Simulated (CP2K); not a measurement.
Runs of CP2K 2026.2 on MgTe. The structure is cubic, space group Fm-3m (No. 225). Conventional cell: a = 5.945 Å, b = 5.945 Å, c = 5.945 Å, α = 90.00°, β = 90.00°, γ = 90.00°. Te (site symmetry m-3m) is surrounded by 6 Mg at 2.97 Å. Around Mg (site symmetry m-3m) lie 6 Te at 2.97 Å. The cell comes from a database or a generator and needn't be the stable form of this composition.

| task | level | potentials or basis | spin | cell | k mesh | smearing | quickstep method | EPS_DEFAULT | MAX_SCF | MIXING ALPHA | NBUFFER | gap on the mesh (eV) | pressure (GPa) |
| --- | --- | --- | --- | --- | --- | --- | --- | --- | --- | --- | --- | --- | --- |
| electron localisation function | PBEint | POTENTIAL_UZH Te GTH-PBE-q6, Mg GTH-PBE-q10; DZVP-MOLOPT-PBE-GTH basis | off | as given | 8 × 8 × 8 | fermi-dirac 0.0259 eV | GPW | 1.0E-9 | 100 | 0.4 | 8 | none | (a) |
| single point | LDA | GTH_POTENTIALS Te GTH-PADE-q6, Mg GTH-PADE-q10; DZVP-MOLOPT-SR-GTH basis | off | as given | 6 × 6 × 6 | fermi-dirac 0.01 eV | GPW | 1.0E-9 | 100 | 0.4 | 8 | 0.22 | (b) |
| band structure | optB86b-vdW | POTENTIAL_UZH Te GTH-PBE-q6, Mg GTH-PBE-q10; DZVP-MOLOPT-PBE-GTH basis | collinear, zero start | cell strained at random at fixed volume | 6 × 6 × 6 | methfessel-paxton 0.1 eV | GPW | 1.0E-10 | 150 | 0.2 | 10 | none | 1.8 |
| atomic charges | M06-L+D3 | POTENTIAL_UZH Te GTH-SCAN-q6, Mg GTH-SCAN-q10; DZVP-MOLOPT-SR-GTH basis | off | as given | 8 × 8 × 8 | fermi-dirac 0.05 eV | GAPW | 1.0E-9 | 100 | 0.4 | 8 | 0.86 | 0.6 |

Q: Estimate the missing entries.

A: (a) 1.7; (b) -0.7.

Caveats: the basis of atomic orbitals isn't converged, which shifts pressures, moduli and gaps; the potentials were made for another functional, which shifts forces and pressure (some runs); spin-orbit coupling is left out, which moves the levels of the heavy elements (some runs).

A k mesh can miss the band edges, and the runs leave out spin-orbit coupling on Te.

A gap of «none» marks a metal or a gap under the smearing width.

Runs at the PBE level aren't shown here.

Run times: 4 timed runs behind this (inputs of 2 atoms) needed 28 s to 1.7 min of wall time each, on one thread of Arm Neoverse N1. Of these: LDA single point, 28 s; optB86b-vdW band structure, 1.7 min. Launch command of the longest: `OMP_NUM_THREADS=1 cp2k.psmp -i mgte_bands.inp -o mgte_bands.out`. This isn't a like-for-like benchmark. The hosts were shared, so the times are rough.
